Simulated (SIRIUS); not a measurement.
A run of SIRIUS 7.12.0:

Contents of sirius.json:

```json
{
  "control": {
    "processing_unit": "cpu",
    "std_evp_solver_name": "lapack",
    "gen_evp_solver_name": "lapack",
    "verbosity": 2,
    "print_forces": true,
    "ortho_rf": true,
    "use_second_variation": true,
    "rmt_max": 3.0,
    "num_bands_to_print": 24,
    "save_wf": true
  },
  "parameters": {
    "electronic_structure_method": "full_potential_lapwlo",
    "xc_functionals": ["XC_GGA_X_PBE_SOL", "XC_GGA_C_PBE_SOL"],
    "core_relativity": "dirac",
    "valence_relativity": "iora",
    "num_fv_states": 31,
    "smearing": "fermi_dirac",
    "smearing_width": 0.0018374661,
    "pw_cutoff": 20,
    "gk_cutoff": 3.86,
    "lmax_apw": 11,
    "lmax_rho": 8,
    "lmax_pot": 8,
    "num_mag_dims": 1,
    "auto_rmt": 0,
    "ngridk": [9, 9, 9],
    "shiftk": [0, 0, 0],
    "num_dft_iter": 80,
    "energy_tol": 1e-07,
    "density_tol": 1e-05,
    "use_symmetry": true
  },
  "settings": {"tol_ne": 1e-10},
  "iterative_solver": {"type": "exact"},
  "mixer": {"type": "anderson", "beta": 0.4, "max_history": 8},
  "unit_cell": {
    "lattice_vectors": [[5.7523263234, 0.0, 0.0], [0.0, 5.7523263234, 0.0], [0.0, 0.0, 5.7523263234]],
    "atom_types": ["Mn", "Rh"],
    "atom_files": {"Mn": "Mn.json", "Rh": "Rh.json"},
    "atoms": {
      "Mn": [[-0.004381, -0.015615, 0.010421, 0.0, 0.0, 4.0]],
      "Rh": [[0.517245, 0.489064, 0.511209, 0.0, 0.0, 0.6]]
    }
  }
}
```

Mn.json

```json
{
  "name": "manganese",
  "symbol": "Mn",
  "number": 25,
  "mass": 54.938045,
  "rmin": 1e-06,
  "rmt": 2.28,
  "nrmt": 800,
  "rinf": 15.98,
  "core": "1s2s2p",
  "valence": [
    {"basis": [{"enu": 0.13, "dme": 0, "n": 0, "auto": 0}, {"enu": 0.13, "dme": 1, "n": 0, "auto": 0}]},
    {"l": 0, "n": 1, "basis": [{"enu": 0.23, "dme": 0, "n": 0, "auto": 0}]},
    {"l": 1, "n": 2, "basis": [{"enu": 0.23, "dme": 0, "n": 0, "auto": 0}]},
    {"l": 2, "n": 3, "basis": [{"enu": 0.23, "dme": 0, "n": 0, "auto": 0}]},
    {"l": 3, "n": 4, "basis": [{"enu": 0.23, "dme": 0, "n": 0, "auto": 0}]}
  ],
  "lo": [
    {"l": 0, "basis": [{"enu": 0.23, "dme": 0, "n": 0, "auto": 0}, {"enu": 0.23, "dme": 1, "n": 0, "auto": 0}]},
    {
      "l": 0,
      "basis": [{"enu": -2.709, "dme": 0, "n": 3, "auto": 1}, {"enu": -2.709, "dme": 1, "n": 3, "auto": 1}]
    },
    {"l": 0, "basis": [{"enu": -2.709, "dme": 1, "n": 3, "auto": 1}, {"enu": 0.23, "dme": 0, "n": 0, "auto": 0}]},
    {"l": 0, "basis": [{"enu": 0.23, "dme": 0, "n": 0, "auto": 0}, {"enu": 3.3079, "dme": 0, "n": 0, "auto": 0}]},
    {"l": 1, "basis": [{"enu": 0.23, "dme": 0, "n": 0, "auto": 0}, {"enu": 0.23, "dme": 1, "n": 0, "auto": 0}]},
    {
      "l": 1,
      "basis": [{"enu": -1.5772, "dme": 0, "n": 3, "auto": 1}, {"enu": -1.5772, "dme": 1, "n": 3, "auto": 1}]
    },
    {
      "l": 1,
      "basis": [{"enu": -1.5772, "dme": 1, "n": 3, "auto": 1}, {"enu": 0.23, "dme": 0, "n": 0, "auto": 0}]
    },
    {"l": 1, "basis": [{"enu": 0.23, "dme": 0, "n": 0, "auto": 0}, {"enu": 3.7696, "dme": 0, "n": 0, "auto": 0}]},
    {"l": 2, "basis": [{"enu": 0.23, "dme": 0, "n": 0, "auto": 0}, {"enu": 0.23, "dme": 1, "n": 0, "auto": 0}]},
    {"l": 2, "basis": [{"enu": 0.23, "dme": 1, "n": 0, "auto": 0}, {"enu": 0.23, "dme": 2, "n": 0, "auto": 0}]},
    {"l": 2, "basis": [{"enu": 0.23, "dme": 0, "n": 0, "auto": 0}, {"enu": 3.2309, "dme": 0, "n": 0, "auto": 0}]},
    {"l": 3, "basis": [{"enu": 0.23, "dme": 0, "n": 0, "auto": 0}, {"enu": 0.23, "dme": 1, "n": 0, "auto": 0}]},
    {"l": 3, "basis": [{"enu": 0.23, "dme": 0, "n": 0, "auto": 0}, {"enu": 3.5772, "dme": 0, "n": 0, "auto": 0}]}
  ],
  "free_atom": [... radial grid and density of the free atom, the start of the SCF ...]
}
```

The input Rh.json:

```json
{
  "name": "rhodium",
  "symbol": "Rh",
  "number": 45,
  "mass": 102.9055,
  "rmin": 1e-06,
  "rmt": 2.43,
  "nrmt": 800,
  "rinf": 15.89,
  "core": "1s2s2p3s3p3d",
  "valence": [
    {"basis": [{"enu": 0.13, "dme": 0, "n": 0, "auto": 0}, {"enu": 0.13, "dme": 1, "n": 0, "auto": 0}]},
    {"l": 0, "n": 1, "basis": [{"enu": 0.23, "dme": 0, "n": 0, "auto": 0}]},
    {"l": 1, "n": 2, "basis": [{"enu": 0.23, "dme": 0, "n": 0, "auto": 0}]},
    {"l": 2, "n": 3, "basis": [{"enu": 0.23, "dme": 0, "n": 0, "auto": 0}]},
    {"l": 3, "n": 4, "basis": [{"enu": 0.23, "dme": 0, "n": 0, "auto": 0}]}
  ],
  "lo": [
    {"l": 0, "basis": [{"enu": 0.23, "dme": 0, "n": 0, "auto": 0}, {"enu": 0.23, "dme": 1, "n": 0, "auto": 0}]},
    {
      "l": 0,
      "basis": [{"enu": -2.6264, "dme": 0, "n": 4, "auto": 1}, {"enu": -2.6264, "dme": 1, "n": 4, "auto": 1}]
    },
    {
      "l": 0,
      "basis": [{"enu": -2.6264, "dme": 1, "n": 4, "auto": 1}, {"enu": 0.23, "dme": 0, "n": 0, "auto": 0}]
    },
    {"l": 0, "basis": [{"enu": 0.23, "dme": 0, "n": 0, "auto": 0}, {"enu": 2.9396, "dme": 0, "n": 0, "auto": 0}]},
    {"l": 1, "basis": [{"enu": 0.23, "dme": 0, "n": 0, "auto": 0}, {"enu": 0.23, "dme": 1, "n": 0, "auto": 0}]},
    {
      "l": 1,
      "basis": [{"enu": -1.4562, "dme": 0, "n": 4, "auto": 1}, {"enu": -1.4562, "dme": 1, "n": 4, "auto": 1}]
    },
    {
      "l": 1,
      "basis": [{"enu": -1.4562, "dme": 1, "n": 4, "auto": 1}, {"enu": 0.23, "dme": 0, "n": 0, "auto": 0}]
    },
    {"l": 1, "basis": [{"enu": 0.23, "dme": 0, "n": 0, "auto": 0}, {"enu": 3.3461, "dme": 0, "n": 0, "auto": 0}]},
    {"l": 2, "basis": [{"enu": 0.23, "dme": 0, "n": 0, "auto": 0}, {"enu": 0.23, "dme": 1, "n": 0, "auto": 0}]},
    {"l": 2, "basis": [{"enu": 0.23, "dme": 1, "n": 0, "auto": 0}, {"enu": 0.23, "dme": 2, "n": 0, "auto": 0}]},
    {"l": 2, "basis": [{"enu": 0.23, "dme": 0, "n": 0, "auto": 0}, {"enu": 2.8719, "dme": 0, "n": 0, "auto": 0}]},
    {"l": 3, "basis": [{"enu": 0.23, "dme": 0, "n": 0, "auto": 0}, {"enu": 0.23, "dme": 1, "n": 0, "auto": 0}]},
    {"l": 3, "basis": [{"enu": 0.23, "dme": 0, "n": 0, "auto": 0}, {"enu": 3.1767, "dme": 0, "n": 0, "auto": 0}]}
  ],
  "free_atom": [... radial grid and density of the free atom, the start of the SCF ...]
}
```

Contents of sirius_start.json:

```json
{
  "control": {
    "processing_unit": "cpu",
    "std_evp_solver_name": "lapack",
    "gen_evp_solver_name": "lapack",
    "verbosity": 1,
    "print_forces": false,
    "ortho_rf": true,
    "use_second_variation": true,
    "rmt_max": 3.0,
    "num_bands_to_print": 24,
    "save_wf": false
  },
  "parameters": {
    "electronic_structure_method": "full_potential_lapwlo",
    "xc_functionals": ["XC_LDA_X", "XC_LDA_C_PW"],
    "core_relativity": "dirac",
    "valence_relativity": "iora",
    "num_fv_states": 31,
    "smearing": "fermi_dirac",
    "smearing_width": 0.0055123983,
    "pw_cutoff": 20,
    "gk_cutoff": 3.09,
    "lmax_apw": 11,
    "lmax_rho": 8,
    "lmax_pot": 8,
    "num_mag_dims": 1,
    "auto_rmt": 0,
    "ngridk": [4, 4, 4],
    "shiftk": [0, 0, 0],
    "num_dft_iter": 30,
    "energy_tol": 0.01,
    "density_tol": 0.05,
    "use_symmetry": true
  },
  "settings": {"tol_ne": 1e-10},
  "iterative_solver": {"type": "exact"},
  "mixer": {"type": "anderson", "beta": 0.4, "max_history": 8},
  "unit_cell": {
    "lattice_vectors": [[5.7523263234, 0.0, 0.0], [0.0, 5.7523263234, 0.0], [0.0, 0.0, 5.7523263234]],
    "atom_types": ["Mn", "Rh"],
    "atom_files": {"Mn": "Mn.json", "Rh": "Rh.json"},
    "atoms": {
      "Mn": [[-0.004381, -0.015615, 0.010421, 0.0, 0.0, 4.0]],
      "Rh": [[0.517245, 0.489064, 0.511209, 0.0, 0.0, 0.6]]
    }
  }
}
```

Potentials or basis: all-electron FP-LAPW, apw+lo standard.

Run with:

```console
$ OMP_NUM_THREADS=1 sirius.scf --input=sirius_start.json --output=start.json
$ OMP_NUM_THREADS=1 sirius.scf --input=sirius.json --output=output.json --task=1
```

Hardware: 1 thread of Arm Neoverse V2, with other jobs on the host.

Task: How long does it take, and how much memory?

Result: Run time: 12 min on 1 thread of Arm Neoverse V2, on a shared host, peak memory 1.8 GiB. Counts: scf iterations 22, k points 365, plane waves 179, basis 269, bands 31.
